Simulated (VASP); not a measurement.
# ZnSnO₃: relaxation of the cell

ZnSnO₃, R3c (no. 161), 10 atoms in the cell. PBE; PAW potentials Sn_d, Zn, O (PBE set).

## Input

INCAR.step1:
```
SYSTEM = ZnSnO3
  PREC = Accurate
  ENCUT = 720
  EDIFF = 1E-8
  ISMEAR = 0
  SIGMA = 0.02
  LREAL = .FALSE.
  LASPH = .TRUE.
  ALGO = Normal
  NELM = 120
  LWAVE = .FALSE.
  LCHARG = .FALSE.
  GGA = PE
  IBRION = 2
  ISIF = 3
  NSW = 60
  EDIFFG = -0.005
  KPAR = 4
```

INCAR.step2, as INCAR.step1 but for:
```
- IBRION = 2
- EDIFFG = -0.005
+ IBRION = 1
+ EDIFFG = -0.001
```

KPOINTS:
```
k-points
0
Gamma
  8 8 8
```

POSCAR.step1:
```
ZnSnO3
1.0
    2.6754450381      1.5446689129      4.7414820938
   -2.6754450381      1.5446689129      4.7414820938
    0.0000000000     -3.0893378259      4.7414820938
Sn Zn O
2 2 6
Direct
    0.5018440000      0.5018440000      0.5018440000
    0.0018440000      0.0018440000      0.0018440000
    0.7840720000      0.7840720000      0.7840720000
    0.2840720000      0.2840720000      0.2840720000
    0.3927690000      0.1071060000      0.7128080000
    0.7128080000      0.3927690000      0.1071060000
    0.1071060000      0.7128080000      0.3927690000
    0.2128080000      0.6071060000      0.8927690000
    0.6071060000      0.8927690000      0.2128080000
    0.8927690000      0.2128080000      0.6071060000
```

Commands (each step's output is kept before the next begins):
```
cat potpaw_PBE.64/Sn_d/POTCAR potpaw_PBE.64/Zn/POTCAR potpaw_PBE.64/O/POTCAR > POTCAR
cp INCAR.step1 INCAR
cp POSCAR.step1 POSCAR
mpirun -np 4 vasp_std > vasp.out
cp CONTCAR POSCAR
cp INCAR.step2 INCAR
mpirun -np 4 vasp_std > vasp.out
```

## Result

- Volume (A^3): 117.396
- Pressure left (GPa): 0.00
- Ionic steps: 12
- SCF steps in all: 115

Ionic steps (each pass sets up its plane waves anew for its first cell):

| Pass | Step | Energy (eV) | Largest force (eV/A) | Volume (A^3/atom) | Pressure (GPa) | SCF steps |
|---|---|---|---|---|---|---|
| 1 | 1 | -54.78957 | 0.0139 | 11.7570 | -0.24 | 20 |
| 1 | 2 | -54.78968 | 0.0089 | 11.7273 | 0.19 | 10 |
| 1 | 3 | -54.78974 | 0.0105 | 11.7385 | 0.03 | 10 |
| 1 | 4 | -54.78977 | 0.0063 | 11.7394 | 0.01 | 8 |
| 1 | 5 | -54.78978 | 0.0042 | 11.7401 | 0.00 | 8 |
| 2 | 6 | -54.78943 | 0.0042 | 11.7401 | 0.00 | 18 |
| 2 | 7 | -54.78944 | 0.0040 | 11.7406 | -0.01 | 7 |
| 2 | 8 | -54.78944 | 0.0035 | 11.7396 | 0.00 | 8 |
| 2 | 9 | -54.78944 | 0.0028 | 11.7399 | -0.00 | 7 |
| 2 | 10 | -54.78944 | 0.0015 | 11.7396 | 0.00 | 7 |
| 2 | 11 | -54.78944 | 0.0012 | 11.7398 | -0.00 | 6 |
| 2 | 12 | -54.78945 | 0.0006 | 11.7396 | 0.00 | 6 |

The volume after each pass is 11.7401, 11.7396 A^3/atom.

VASP 6.6.1 took 1412 s on 4 cores (Intel Xeon Platinum 8488C (Sapphire Rapids)), a shared host.
